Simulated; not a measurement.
What DFT gives for K₂PdCl₄

```
CELL_PARAMETERS angstrom
7.08707 0.00000 0.00000
0.00000 7.08707 0.00000
0.00000 0.00000 4.12741
ATOMIC_POSITIONS crystal
K 0.00000 0.50000 0.50000
K 0.50000 0.00000 0.50000
Pd 0.00000 0.00000 0.00000
Cl 0.23000 0.23000 0.00000
Cl 0.77000 0.23000 0.00000
Cl 0.77000 0.77000 0.00000
Cl 0.23000 0.77000 0.00000
```

Method: PBEsol, no spin polarisation; PAW, plane waves to 420 eV, 4×4×6 Γ-centred mesh, fermi-dirac occupations (width 0.1 eV), atoms fixed.

(1) Is there a gap, and of what kind?

(2) Give the Bader charges.

(3) Where is the largest force?

(4) Describe some of the short contacts.

(5) What is the formation energy?

Origin: a database entry at a rescaled volume. Caveats: the exchange-correlation potential is rough where the density is thin.

## Answers

(1) The gap is 1.51 eV, indirect (the least direct gap found is 1.55 eV).

(2) Bader charges in e: K +0.85, Pd +0.54, Cl -0.56. In the mean K gives up most and Cl takes most.

(3) The largest is on Cl4 (and as large on other atoms): 0.11 eV/Å, components (-0.08, -0.08, 0.00). It makes 0° with the line to a nearest neighbour, Pd3 at 2.31 Å, pointing towards it.

(4) Pd–Cl at 2.31 Å: least valence density 0.62 e/Å³ and ELF 0.34 there. K–Cl at 3.25 Å: least valence density 0.07 e/Å³ and ELF 0.03 there, a closed-shell (ionic or weak) contact. These are pseudo-fields; inside the PAW spheres they differ from the all-electron ones.

(5) -1.43 eV an atom against the elements' usual phases (free molecules for gases, crystals otherwise, with no correction for O₂ or N₂), so it is bound against them; other compounds may still compete. Relaxing would lower it.

Time and hardware: the run behind this (7 atoms in its input) took 54 s (wall time) on one thread (processor not recorded). The program was a development build.
